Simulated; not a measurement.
# SrRh$_{2}$: settings compared

input.yaml:

```yaml
crystal:
  lattice:
    - [0.0, 3.819575, 3.819575]
    - [3.819575, 0.0, 3.819575]
    - [3.819575, 3.819575, 0.0]
  atoms:
    - { symbol: Rh, position: [0.625, 0.625, 0.625] }
    - { symbol: Rh, position: [0.125, 0.625, 0.625] }
    - { symbol: Rh, position: [0.625, 0.625, 0.125] }
    - { symbol: Rh, position: [0.625, 0.125, 0.625] }
    - { symbol: Sr, position: [0.0, 0.0, 0.0] }
    - { symbol: Sr, position: [0.25, 0.25, 0.25] }
  symmetry: { tolerance: 0.0003 }
kpoints:
  mp_grid: { grid: [4, 4, 4], shift: [0, 0, 0] }
magnetization:
  spin_polarized: false
scf:
  occupations: { method: gaussian, width: 0.0897 }
hamiltonian:
  pseudopotentials: { kind: paw }
  xc: r2scan
basis:
  ecutwfc: 500
output:
  forces: true
  stress: true
  eigenvalues: true
  write_density: true
  write_potential: true
  elf: true
  volumetric_format: npy
```

The command:

```bash
dft run input.yaml --threads 1 --pin off --max-ram 2560MiB --backend cpu --events-out ev --progress --plain --runs-dir out
```

Origin of the cell: a database entry, scaled a little.

Output of this run (shortened):

```
Pseudopotentials: kind: paw
Pseudopotential: Rh, paw, valence charge 17, recommended cutoff 500 eV (meta_gga), Rh.paw
Pseudopotential: Sr, paw, valence charge 10, recommended cutoff 500 eV (meta_gga), Sr.paw
Functional definition: r2SCAN
  exchange = r2scan_x(k0 = k0, k1 = k1, a1 = a1)
  correlation = r2scan_c
Crystal: 6 atoms, lattice volume = 111.449 Å³
Basis set: ecut = 500 eV, 2741 PW (Γ), exchange–correlation on 160×160×160 points (64 copies of the dense FFT grid, shifted against one another)
Bands: 53, of which v1, the nominal top of the filled ones, is band 44 counted from 1 (43 counted from 0)
Symmetry: 48 space group operations
Space group: Fd-3m (ITA 227), of the structure as read, at distance tolerance 1.4e-3 Å
[… 7 lines left out …]
Initial density: superposition of atomic densities (neutral atoms: chi_scale 0, normalization atom), corrected by the library's trained network
Functional: x = r2scan, c = r2scan; τ floored in thin density (d = 2e-4 eV/Å³)
SCF iter   1: F=—  HF=-32772.692161 eV  Δρ=2.35e-2  dr2=6.39e-1  dr2_τ=7.75e-2  defer=7
SCF iter   2: F=—  HF=-32772.845476 eV  Δρ=1.03e-2  dr2=5.76e-2  dr2_τ=1.60e-2  defer=21
SCF iter   3: F=—  HF=-32772.849860 eV  Δρ=4.61e-3  dr2=1.51e-2  dr2_τ=6.11e-4  defer=21
SCF iter   4: F=—  HF=-32772.849444 eV  Δρ=8.90e-4  dr2=5.59e-4  dr2_τ=5.20e-5  defer=21
SCF iter   5: F=—  HF=-32772.849632 eV  Δρ=4.22e-4  dr2=3.10e-4  dr2_τ=1.46e-5  defer=21
SCF iter   6: F=—  HF=-32772.849590 eV  Δρ=6.35e-5  dr2=4.36e-6  dr2_τ=1.30e-6  defer=21
SCF iter   7: F=—  HF=-32772.849586 eV  Δρ=4.14e-5  dr2=2.53e-6  dr2_τ=7.51e-8  defer=21
SCF iter   8: F=—  HF=-32772.849586 eV  Δρ=9.55e-6  dr2=1.53e-7  dr2_τ=2.80e-9  defer=21
SCF iter   9: F=-32772.849586 eV  HF=-32772.849586 eV  Δρ=2.12e-6  dr2=7.54e-9  dr2_τ=2.30e-10
SCF 1 converged in 9 iterations: F = -32772.849586 eV  dr2 = 7.54e-9
SCF converged after 9 iterations
Free energy (F): -32772.849586 eV
Harris-Foulkes:  -32772.849586 eV  (|F-HF|=5.81e-9)
Internal energy: -32772.825074 eV  (E = F + TS)
E sigma→0 (E₀):  -32772.837330 eV
Entropy (-TS):   -0.024513 eV (-4.085 meV/atom)
Fermi energy:    15.842279 eV
--- Per-component energies (eV) ---
  E_band       = -819.902664
  E_kinetic    = 2796.213154
  E_local      = -9850.095617  (includes V_loc(G=0)·N_el)
  E_nonlocal   = 1834.169411
  E_hartree    = 3550.119990
  E_xc         = -1196.292925
  E_vxc        = -1615.587699  (∫ρ·V_xc dr)
  E_paw        = -19852.778282  (= ΣΔE_a)
  E_vpaw       = -1189.666658  (= ΣTr[D̂ρ^β])
  E_aug_tail   = 0.002769  (compensation charges beyond the density's cutoff)
  E_vtau       = 104.812180  (kinetic-family band-sum trace: ∫τ·v_τ [+ j·A + Jᵃ·Aᵃ] dr)
  E_ewald      = -10052.391663
  E_core_change = -1.771911  (= ΣΔE_core)
  E_smearing   = -0.024513  (= −TS)
  Σ components = -32772.849586   (vs F -32772.849586, Δ=0.00e0)
--- Forces (eV/Å), atoms counted from 1 ---
  atom   1  Rh     0.000000    -0.000000     0.000000
  atom   2  Rh     0.000000     0.000000     0.000000
  atom   3  Rh     0.000000     0.000000     0.000000
  atom   4  Rh     0.000000     0.000000    -0.000000
  atom   5  Sr    -0.000000    -0.000000    -0.000000
  atom   6  Sr     0.000000     0.000000     0.000000
  max |Σ_I F_I| component: 3.47e-18 eV/Å
--- Stress (GPa, compression-positive) ---
        2.431324       0.000000      -0.000000
        0.000000       2.431324       0.000000
        0.000000      -0.000000       2.431324
  P = ⅓ Tr σ = 2.4313 GPa (24.313 kbar)
```

The same input was run again with these changes:

1. `kpoints.mp_grid.grid` [4, 4, 4] → [2, 2, 2]; `accuracy` default → high
2. `scf.convergence.dr2_threshold` default → 0.0001
3. `scf.initial_density.chi_scale` default → 0.1
4. `scf.mixing.preconditioner` default → resta; `hamiltonian.dispersion` default → d4

```csv
run,end,SCF iterations,P (GPa),max force component (eV/Å),moment (μB),ΔE(σ→0) (meV/atom)
base,converged,9,2.43,0.000,–,0
1,converged,10,2.35,0.000,–,-137.42
2,converged,6,2.43,0.000,–,0.00
3,converged,10,2.43,0.000,–,0.00
4,converged,9,1.13,0.000,–,–
```

Energies are compared only where functional, datasets, charge and starting cell are the same.

Not properties of the system: run 1 (too coarse or loose: `kpoints.mp_grid.grid` = [2, 2, 2]).

Caveats of the base run: no moments, though an odd count or open d shells may carry them; the k mesh is coarse if the cell is a metal.

Run 2: the SCF threshold is loose for forces.

Time of the base run: 9.8 s of wall time on 1 CPU thread(s) of a shared host, from the program's own first density.
